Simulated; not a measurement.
Level of theory: DFT PBE, scalar-relativistic, plane waves, PAW. All cells share a 420 eV cutoff and Γ-centred k meshes spaced at most about 0.3 Å⁻¹ (2π included). No spin polarisation.

These are static total energies at zero pressure.

Two relaxed structures of Cs₂Pt:

A.

```yaml
crystal:
  lattice:
    - [7.36083, 0.00000, 0.00000]
    - [0.00000, 7.36083, 0.00000]
    - [0.00000, 0.00000, 7.36083]
  atoms:
    - { symbol: Cs, position: [0.25000, 0.25000, 0.25000] }
    - { symbol: Cs, position: [0.25000, 0.75000, 0.75000] }
    - { symbol: Cs, position: [0.75000, 0.75000, 0.25000] }
    - { symbol: Cs, position: [0.75000, 0.25000, 0.75000] }
    - { symbol: Pt, position: [0.00000, 0.00000, 0.00000] }
    - { symbol: Pt, position: [0.50000, 0.50000, 0.50000] }
```

B.

```yaml
crystal:
  lattice:
    - [5.81616, 0.00000, 0.00000]
    - [-2.90808, 5.03694, 0.00000]
    - [0.00000, 0.00000, 8.24710]
  atoms:
    - { symbol: Cs, position: [0.66667, 0.33333, 0.25000] }
    - { symbol: Cs, position: [0.33333, 0.66667, 0.75000] }
    - { symbol: Cs, position: [0.00000, 0.00000, 0.00000] }
    - { symbol: Cs, position: [0.00000, 0.00000, 0.50000] }
    - { symbol: Pt, position: [0.66667, 0.33333, 0.75000] }
    - { symbol: Pt, position: [0.33333, 0.66667, 0.25000] }
```

Task: Which form is favoured at zero pressure, and by what margin per atom?

Result: B is lower, by 153 meV/atom. A has the cuprite type, space group Pn-3m (No. 224), 66.5 Å³/atom and a gap of 0.70 eV on its mesh; B has space group P6_3/mmc (No. 194), 40.3 Å³/atom and a gap of 1.71 eV. Counting all near atoms (those within 1.25 times the shortest distance at each site; a plus sign parts nearer from farther groups; a slash parts the counts of unlike sites), A has Cs 2, Pt 4 and B has Cs 3+8/14, Pt 3+8. The denser one is the lower, and pressure would at first widen the difference. Origin: A, invented; B, reached from a Materials Project cell.

These runs have no spin–orbit coupling, which can matter for Pt. Kohn–Sham gaps at this level usually fall short of measured ones. Cells relaxed within their symmetry can be saddle points.
